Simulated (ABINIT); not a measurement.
Runs of ABINIT 10.8.3 (patched build) on PbO (Litharge). Symmetry: P4/nmm, No. 129, tetragonal system. The conventional cell has a = 3.990 Å, b = 3.990 Å, c = 5.010 Å, α = 90.00°, β = 90.00°, γ = 90.00°. Pb (site symmetry 4mm) is surrounded by 4 O at 2.33 Å. O (site symmetry -4m2) has 4 Pb at 2.33 Å as nearest neighbours. 

```tsv
task	level	potentials or basis	cell	k mesh	cutoff (eV)	fine-grid cutoff	cell freedom (optcell)	cutoff smearing ecutsm (Ha)	optimiser (ionmov)	force stop (Ha/bohr)	mesh quality	gap on the mesh (eV)	pressure (GPa)	V0 of scaled cells (Å³/atom)	relaxed volume (Å³/atom)	B0 (GPa)	largest force (eV/Å)
single point	PBEsol	JTH PAW PBE v2.0	as given	3 × 3 × 2	626	1224.51 eV	-	-	-	-	coarse	1.93	-0.8	-	-	-	(c)
band structure	TB-mBJ	JTH PAW LDA v2.0	as given	4 × 4 × 3	762	1360.57 eV	-	-	-	-	not flagged	1.67	-	-	-	-	-
band structure	PBEsol	JTH PAW PBE v2.0 sp	as given	7 × 7 × 6	626	1224.51 eV	-	-	-	-	not flagged	1.31	1.4	-	-	-	0.03
relaxation of cell and atoms	PBEsol	JTH PAW PBE v2.0	relaxed	5 × 5 × 4	626	1224.51 eV	2	0.5	2	0.0005	not flagged	1.72	-0.1	-	20.32	-	0.02
single point	PBE	JTH PAW PBE v2.0	as given	7 × 7 × 6	626	1224.51 eV	-	-	-	-	not flagged	1.42	2.9	-	-	-	0.02
equation of state	PBEsol	PseudoDojo NC SR PBEsol v0.4.1 standard	as given	7 × 7 × 6	1143	-	-	-	-	-	not flagged	-	-	19.86	-	84	-
single point	PBE	JTH PAW PBE v2.0	as given	3 × 3 × 2	626	1224.51 eV	-	-	-	-	coarse	(a)	2.9	-	-	-	0.06
relaxation of cell and atoms	LDA	JTH PAW LDA v2.0	relaxed	6 × 6 × 5	626	1224.51 eV	2	0.5	2	0.0005	not flagged	1.09	0.1	-	19.18	-	0.01
single point	LDA	JTH PAW LDA v2.0	as given	6 × 6 × 5	626	1224.51 eV	-	-	-	-	not flagged	1.13	-3.7	-	-	-	(d)
single point	LDA	JTH PAW LDA v2.0	as given	3 × 3 × 2	626	1224.51 eV	-	-	-	-	coarse	1.89	-3.7	-	-	-	(b)
equation of state	PBE	JTH PAW PBE v2.0	as given	7 × 7 × 6	626	1224.51 eV	-	-	-	-	not flagged	-	-	20.71	-	74	-
```

Alike in all rows: no spin polarisation; smearing fermi-dirac 0.05 eV.

Task: Fill in the values left out.

Result: (a) 2.04; (b) 0.53; (c) 0.23; (d) 0.58.

Caveats: some runs use coarse meshes; spin-orbit coupling is left out, which as a rule narrows the gap of such compounds by several tenths of an eV (some runs); an odd mesh through Γ misses points on the zone boundary, where band edges often lie (some runs); the PAW data sets were made with another functional, which shifts forces and pressure a little (some runs); pressures at fixed basis lie under the slope of the energies (some runs); the cell was scaled at fixed shape and fractional positions, which overstates the stiffness of a crystal with free parameters, most of all of layers and chains (some runs); the constant c of TB-mBJ comes from the pseudo density here, which moves gaps by up to 0.3 eV between sets of potentials (some runs); this set keeps more shells in the core, which shifts pressures and gaps (some runs).

A k mesh can miss the band edges, and the runs leave out spin-orbit coupling on Pb.

Not every run made on this cell is shown here.

Run times: 11 timed runs behind this (inputs of 4 atoms) took 36 s to 26 min of wall time each (median 4.4 min), on one thread of various Arm Neoverse and Intel Xeon processors. For example: PBEsol single point, 67 s; PBE single point (2 runs), 67 s to 4.4 min each; PBEsol band structure, 3.4 min; PBEsol cell relaxation, 11 min; LDA cell relaxation, 12 min; PBEsol equation of state, 26 min. Launch command of the longest: `abinit run.abi > log 2>&1`. The times give a sense of scale, and aren't a controlled comparison. The hosts were shared with other jobs, which can slow a run.
